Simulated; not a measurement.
# AlTeCl7: a single-point run

Wanted: field gradients for AlTeCl7.

Method: DFT, PBE, plane-wave PAW, default files, scalar-relativistic.

### Step 1. Starting point

The structure is monoclinic, space group P2_1/c (No. 14). Conventional cell: a = 6.600 Å, b = 12.675 Å, c = 13.578 Å, α = 90.00°, β = 105.72°, γ = 90.00°. Around Al (site symmetry 1) lie 4 Cl at 2.09 to 2.15 Å. Around Te (site symmetry 1) lie 3 Cl at 2.27 to 2.28 Å. Around Cl (site symmetry 1) lie 1 Al at 2.14 Å. Cl (site symmetry 1) has 1 Te at 2.27 Å as nearest neighbours. Cl (site symmetry 1) has 1 Al at 2.09 Å as nearest neighbours. Around Cl (site symmetry 1) lie 1 Te at 2.28 Å. Only part of the 9 independent sites is listed.

Coordinates:

```xyz
36
Lattice="6.6000 0.0000 0.0000 0.0000 12.6750 0.0000 -3.6788 0.0000 13.0701" Properties=species:S:1:pos:R:3 pbc="T T T"
Al    3.3080    5.8140    2.8735
Al    1.4526   12.1515    3.6616
Al   -0.3867    6.8610   10.1967
Al    1.4686    0.5235    9.4085
Te    0.1617    3.1741    1.3993
Te    4.5989    9.5116    5.1358
Te    2.7595    9.5009   11.6709
Te   -1.6776    3.1634    7.9344
Cl    1.4616    1.6114    3.7784
Cl    3.2990    7.9489    2.7566
Cl    1.4596   11.0636    9.2917
Cl   -0.3778    4.7261   10.3135
Cl    5.3507    5.2131    3.1106
Cl   -0.5901   11.5506    3.4245
Cl   -2.4294    7.4619    9.9596
Cl    3.5113    1.1244    9.6456
Cl    1.3154    1.6834    0.1266
Cl    3.4452    8.0209    6.4084
Cl    1.6059   10.9916   12.9435
Cl   -0.5240    4.6541    6.6617
Cl    2.1446    5.1267    4.4638
Cl    2.6160   11.4642    2.0712
Cl    0.7766    7.5483    8.6063
Cl    0.3052    1.2108   10.9989
Cl    2.2751    4.3354   12.6912
Cl   -1.1932   10.6729    6.9140
Cl    0.6461    8.3396    0.3789
Cl    4.1145    2.0021    6.1562
Cl    4.9089    1.8661    1.6475
Cl   -0.1483    8.2036    4.8876
Cl   -1.9877   10.8089   11.4227
Cl    3.0695    4.4714    8.1826
Cl    2.5449    5.0280    1.0281
Cl    2.2157   11.3655    5.5070
Cl    0.3764    7.6470   12.0420
Cl    0.7055    1.3095    7.5632
```

### Step 2. Running it

File input.yaml:

```yaml
crystal:
  lattice:
    - [6.6, 0.0, 0.0]
    - [0.0, 12.675, 0.0]
    - [-3.6787754208, 0.0, 13.0701451944]
  atoms:
    - { symbol: Al, position: [0.62375, 0.4587, 0.21985] }
    - { symbol: Al, position: [0.37625, 0.9587, 0.28015] }
    - { symbol: Al, position: [0.37625, 0.5413, 0.78015] }
    - { symbol: Al, position: [0.62375, 0.0413, 0.71985] }
    - { symbol: Te, position: [0.08418, 0.25042, 0.10706] }
    - { symbol: Te, position: [0.91582, 0.75042, 0.39294] }
    - { symbol: Te, position: [0.91582, 0.74958, 0.89294] }
    - { symbol: Te, position: [0.08418, 0.24958, 0.60706] }
    - { symbol: Cl, position: [0.38259, 0.12713, 0.28909] }
    - { symbol: Cl, position: [0.61741, 0.62713, 0.21091] }
    - { symbol: Cl, position: [0.61741, 0.87287, 0.71091] }
    - { symbol: Cl, position: [0.38259, 0.37287, 0.78909] }
    - { symbol: Cl, position: [0.94336, 0.41129, 0.23799] }
    - { symbol: Cl, position: [0.05664, 0.91129, 0.26201] }
    - { symbol: Cl, position: [0.05664, 0.58871, 0.76201] }
    - { symbol: Cl, position: [0.94336, 0.08871, 0.73799] }
    - { symbol: Cl, position: [0.2047, 0.13281, 0.00969] }
    - { symbol: Cl, position: [0.7953, 0.63281, 0.49031] }
    - { symbol: Cl, position: [0.7953, 0.86719, 0.99031] }
    - { symbol: Cl, position: [0.2047, 0.36719, 0.50969] }
    - { symbol: Cl, position: [0.51531, 0.40447, 0.34153] }
    - { symbol: Cl, position: [0.48469, 0.90447, 0.15847] }
    - { symbol: Cl, position: [0.48469, 0.59553, 0.65847] }
    - { symbol: Cl, position: [0.51531, 0.09553, 0.84153] }
    - { symbol: Cl, position: [0.88594, 0.34204, 0.97101] }
    - { symbol: Cl, position: [0.11406, 0.84204, 0.52899] }
    - { symbol: Cl, position: [0.11406, 0.65796, 0.02899] }
    - { symbol: Cl, position: [0.88594, 0.15796, 0.47101] }
    - { symbol: Cl, position: [0.81403, 0.14723, 0.12605] }
    - { symbol: Cl, position: [0.18597, 0.64723, 0.37395] }
    - { symbol: Cl, position: [0.18597, 0.85277, 0.87395] }
    - { symbol: Cl, position: [0.81403, 0.35277, 0.62605] }
    - { symbol: Cl, position: [0.42943, 0.39669, 0.07866] }
    - { symbol: Cl, position: [0.57057, 0.89669, 0.42134] }
    - { symbol: Cl, position: [0.57057, 0.60331, 0.92134] }
    - { symbol: Cl, position: [0.42943, 0.10331, 0.57866] }
kpoints:
  mp_grid: { grid: [1, 1, 1] }
scf:
  occupations: { method: fermi_dirac, width: 0.02 }
  max_iter: 75
hamiltonian:
  xc: pbe
  pseudopotentials: { kind: paw }
output:
  forces: true
  stress: true
  populations: true
  efg:
    quadrupole_moments_barn: { Al: 0.1466, Cl: -0.08112 }
    contact_densities: true
```

Launch:

```
dft run input.yaml --threads 4 --pin off --max-ram 8192MiB --backend cpu --events-out ev --progress --plain --runs-dir out
```

Q: Will this input give a usable result? If not, why, and what should change?

The program finished normally, with warnings (gradients without spin orbit). Convergence says nothing about whether the input makes sense.

In the input, kpoints.mp_grid.grid is [1, 1, 1]. Band dispersion is ignored when only one k-point is used.

To check: set kpoints.mp_grid.grid to [5, 3, 3].

Timing: of two timed runs behind this (inputs of 36 atoms), the shorter took 7.6 s of wall time and the longer 1.9 min, on 4 threads of Arm Neoverse V1. The hosts were shared, and the program was a development build.
